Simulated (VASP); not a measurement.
A run of VASP 6.6.1 is set up as follows.

Contents of INCAR:

```
SYSTEM = ZnS
  ALGO = Normal
  EDIFF = 1E-6
  EDIFFG = -0.01
  ENCUT = 520
  GGA = PE
  IBRION = 2
  ISIF = 3
  ISMEAR = 0
  LASPH = .TRUE.
  LCHARG = .FALSE.
  LREAL = .FALSE.
  LWAVE = .FALSE.
  NELM = 120
  NSW = 90
  PREC = Accurate
  SIGMA = 0.1
```

File KPOINTS:

```
k-points
0
G
  8 8 5
  0 0 0
```

Contents of POSCAR:

```
ZnS
1.0
    3.8110000000      0.0000000000      0.0000000000
   -1.9055000000      3.3004228100      0.0000000000
    0.0000000000      0.0000000000      6.2340000000
Zn S
2 2
Direct
    0.3333333300      0.6666666700      0.0000000000
    0.6666666700      0.3333333300      0.5000000000
    0.3333333300      0.6666666700      0.3850000000
    0.6666666700      0.3333333300      0.8850000000
```

Potentials or basis: VASP PAW PBE potentials, release 64 (Zn, S).

Command:

```sh
$ cat potpaw_PBE.64/Zn/POTCAR potpaw_PBE.64/S/POTCAR > POTCAR
$ mpirun -np 1 vasp_std > vasp.out
```

(1) What does it give for the relaxed volume?

(2) Estimate the relaxed cell.

(3) Predict the space group after relaxing (to 0.05 Å).

(4) Predict the band gap on the k mesh.

Answers

(1) 20.22 Å³/atom.

(2) a = 3.847 Å, b = 3.847 Å, c = 6.310 Å, α = 90.00°, β = 90.00°, γ = 120.00°.

(3) P6_3mc (No. 186).

(4) 2.07 eV, direct.

The PBE cell relaxation behind this (4 atoms in its input) needed 2 min of wall time on one MPI rank of Intel Xeon 6975P-C (Granite Rapids). The host was shared with other jobs.
